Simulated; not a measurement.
# NiSe: relaxation and properties

The task, for NiSe: relax cell and atoms, compute bands, density of states and charges and compare with the cell as listed.

Program: an electronic-structure code. Level of theory: DFT PBE, scalar-relativistic, plane waves, PAW. These are calculated values, not measurements.

1 further run of the same task is left out (it didn't finish).

### Step 1. The structure to begin with

The structure is trigonal, space group R3m (No. 160). Conventional cell: a = 9.946 Å, b = 9.946 Å, c = 3.316 Å, α = 90.00°, β = 90.00°, γ = 120.00°. Ni (site symmetry m) has 5 Se at 2.37 to 2.46 Å and 2 Ni at 2.54 Å as nearest neighbours. Se (site symmetry m) has 5 Ni at 2.37 to 2.46 Å as nearest neighbours.

Structure file:

```
CELL_PARAMETERS angstrom
4.97293 2.87112 1.10532
-4.97293 2.87112 1.10532
0.00000 -5.74224 1.10532
ATOMIC_POSITIONS crystal
Ni 0.73745 0.99280 0.99280
Ni 0.99280 0.99280 0.73745
Ni 0.99280 0.73745 0.99280
Se 0.61415 0.27541 0.27541
Se 0.27541 0.27541 0.61415
Se 0.27541 0.61415 0.27541
```

Source of the structure: the Materials Project (structure only).

### Step 2. Probe: one point at the start

input.yaml reads:

```yaml
crystal:
  lattice:
    - [4.9729293444, 2.8711220957, 1.1053224391]
    - [-4.9729293444, 2.8711220957, 1.1053224391]
    - [0.0, -5.7422441913, 1.1053224391]
  atoms:
    - { symbol: Ni, position: [0.73745072, 0.99279585, 0.99279585], spin: 2.0 }
    - { symbol: Ni, position: [0.99279585, 0.99279585, 0.73745072], spin: 2.0 }
    - { symbol: Ni, position: [0.99279585, 0.73745072, 0.99279585], spin: 2.0 }
    - { symbol: Se, position: [0.61414697, 0.27540631, 0.27540631] }
    - { symbol: Se, position: [0.27540631, 0.27540631, 0.61414697] }
    - { symbol: Se, position: [0.27540631, 0.61414697, 0.27540631] }
basis:
  ecutwfc: 420
kpoints:
  mp_grid: { grid: [6, 6, 6] }
hamiltonian:
  xc: pbe
scf:
  occupations: { method: gaussian, width: 0.1 }
  lower_state_search: "off"
output:
  forces: true
  stress: true
  eigenvalues: true
  populations: true
magnetization:
  spin_polarized: true
```

Started as:

```console
dft run input.yaml --threads 1 --pin off --max-ram 2560MiB --backend cpu --events-out ev --progress --plain --runs-dir out
```

The program printed (excerpt; [...] marks lines left out):

```text
Warning: RAYON_NUM_THREADS=1 ignored (pool sized by the plan → 1); use --threads N
[...]
Pseudopotentials: kind: paw
Pseudopotential: Ni, paw, valence charge 18, recommended cutoff 420 eV (normal), Ni.paw
Pseudopotential: Se, paw, valence charge 16, recommended cutoff 420 eV (normal), Se.paw
Functional definition: PBE
[...]
Crystal: 6 atoms, lattice volume = 94.690 Å³
Basis set: ecut = 420 eV, 1857 PW (Γ), exchange–correlation on 80×80×80 points (8 copies of the dense FFT grid, shifted against one another)
Bands: 65, of which v1, the nominal top of the filled ones, is band 51 counted from 1 (50 counted from 0)
Symmetry: 6 space group operations
Space group: R3m (ITA 160), of the structure as read, at distance tolerance 4.6e-5 Å
Magnetic group: BNS 160.65 (UNI 1295), of the structure as read, at distance tolerance 4.6e-5 Å
k-points: 32 of 216 (time reversal used)
[...]
WARN: the starting moments were not kept: the SCF closed with an absolute magnetisation of 4.2e-6 μB, where they sum to 6 μB in size (3 sites). That is at most 0.1 of that sum. Measured as dr2_m measures the in/out step, that magnetisation stands 9.8e-12 eV from none, at or under the [...]
--- Forces (eV/Å), atoms counted from 1 ---
  atom   1  Ni    -0.13748836    -0.07937894    -0.05626420
  atom   2  Ni    -0.00000000     0.15875788    -0.05626420
  atom   3  Ni     0.13748836    -0.07937894    -0.05626420
  atom   4  Se     0.11641584     0.06721272     0.05626272
  atom   5  Se     0.00000000    -0.13442544     0.05626272
  atom   6  Se    -0.11641584     0.06721272     0.05626272
[...]
--- Stress (GPa, compression-positive) ---
        2.586369       0.000000      -0.000000
       -0.000000       2.586369       0.000000
       -0.000000       0.000000       3.226993
  P = ⅓ Tr σ = 2.7999 GPa (27.999 kbar)
--- Band table (eV; the first three rows and the last of 64) ---
[...]
--- Löwdin populations: 6 sites ---
  site symbol       q [e]    m [muB]
     0     Ni     17.4731     0.0000
     1     Ni     17.4731     0.0000
     2     Ni     17.4731     0.0000
     3     Se     16.2888     0.0000
     4     Se     16.2888     0.0000
     5     Se     16.2888     0.0000
  spilling = 0.007001 (of n_electrons = 102.000000)
```

It took 76 s on 1 thread of Arm Neoverse V2, shared host; peak memory 0.54 GiB.

Per atom:

| atom | Löwdin electrons |
| --- | --- |
| Ni1 | 17.47 |
| Ni2 | 17.47 |
| Ni3 | 17.47 |
| Se4 | 16.29 |
| Se5 | 16.29 |
| Se6 | 16.29 |

The Löwdin counts miss 0.71 of the 102 electrons, which the atomic orbitals do not span, so they are no charges.

Read-out: pressure 2.8 GPa, largest force 0.17 eV/Å, gap on this mesh none (metal). By this gap the next run takes a mesh of 12×12×12.

(Continued in part 2 of 3.)
